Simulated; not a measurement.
Crystal: TiSeS.

```
Se Ti S
1.0
     3.48827    0.00000    0.00000
    -1.74413    3.02093    0.00000
     0.00000    0.00000    6.18189
Se Ti S
1 1 1
Direct
  0.66667 0.33333 0.24321
  0.33333 0.66667 0.98598
  0.00000 0.00000 0.77081
```

The cell comes from a database or a generator and needn't be the stable form of this composition.

Base run:

| Item | Value |
| --- | --- |
| Program | unnamed code |
| Functional | LDA |
| Potentials or basis | built-in PAW |
| Cutoff | 420 eV (not typed: the program's choice for these potentials) |
| k mesh | 9 × 9 × 5 |
| Occupations | fermi-dirac, width 0.05 eV |
| Spin | no spin polarisation |
| Hubbard terms | Ti d U = 6 eV |

Its results: band gap on the k mesh 0.72 eV, indirect (least direct gap 1.02 eV); pressure 0.8 GPa; largest force 0.333 eV/Å.

Problem. After a change of settings the same cell gave: band gap on the k mesh 1.34 eV, indirect (least direct gap 1.62 eV); pressure 3.3 GPa; largest force 0.504 eV/Å. Which change was it?
A. hubbard terms from Ti d U = 6 eV to none; hubbard projectors from ortho-atomic (the default) to none
B. hubbard terms from Ti d U = 6 eV to Ti d U = 8 eV
C. hubbard terms from Ti d U = 6 eV to Ti d U = 3 eV

Solution. B.

Caveats: the PAW data sets come from PBE, with cores solved anew for the run's functional, which leaves a small shift of forces and pressure.

Wall times with 3 atoms in the input: LDA+U band structure (7 runs), 13 to 18 s each; LDA band structure, 15 s. They ran on 2 threads of Arm Neoverse V1. Launch command: `dft run input.yaml --threads 2 --pin off --max-ram 5632MiB --backend cpu --events-out ev --progress --plain --runs-dir out`. The times give a sense of scale, and aren't a controlled comparison. The hosts were shared, so the times are rough. The program was a development build.
